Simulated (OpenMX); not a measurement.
The system is SnAs.

```
Sn As
1.0
     0.00000    2.84050    2.84050
     2.84050    0.00000    2.84050
     2.84050    2.84050    0.00000
Sn As
1 1
Direct
  0.00000 0.00000 0.00000
  0.50000 0.50000 0.50000
```

Base run:

| Property | Result |
| --- | --- |
| Program | OpenMX 3.8.5 |
| Functional | PBE |
| Potentials or basis | OpenMX 2013 PBE set, Sn7.0-s3p2d1, As7.0-s3p2d1, grid cutoff 700 Ry |
| k mesh | 7 × 7 × 7 |
| Occupations | fermi-dirac, width 0.05 eV |
| Spin | no spin polarisation |

Its results: band gap on the k mesh none (metal or under the smearing width); pressure 7.6 GPa.

Task: The run is repeated on the same cell with these changes: potentials or basis from OpenMX 2013 PBE set, Sn7.0-s3p2d1, As7.0-s3p2d1, grid cutoff 700 Ry to OpenMX 2013 PBE set, Sn7.0-s3p2d2, As7.0-s3p2d2, grid cutoff 700 Ry. What comes out?

Result: Band gap on the k mesh none (metal or under the smearing width); pressure 6.2 GPa.

Caveats: the basis of atomic orbitals isn't converged, which shifts pressures, moduli and gaps.

Of two timed runs behind this (PBE single point; inputs of 2 atoms), the shorter took 55 s of wall time and the longer 3.7 min, on one thread of Arm Neoverse V2 or Intel Xeon 6975P-C (Granite Rapids). Launch command: `openmx SnAs.dat -nt 1 > SnAs.std`. The hosts were shared with other jobs, which can slow a run.
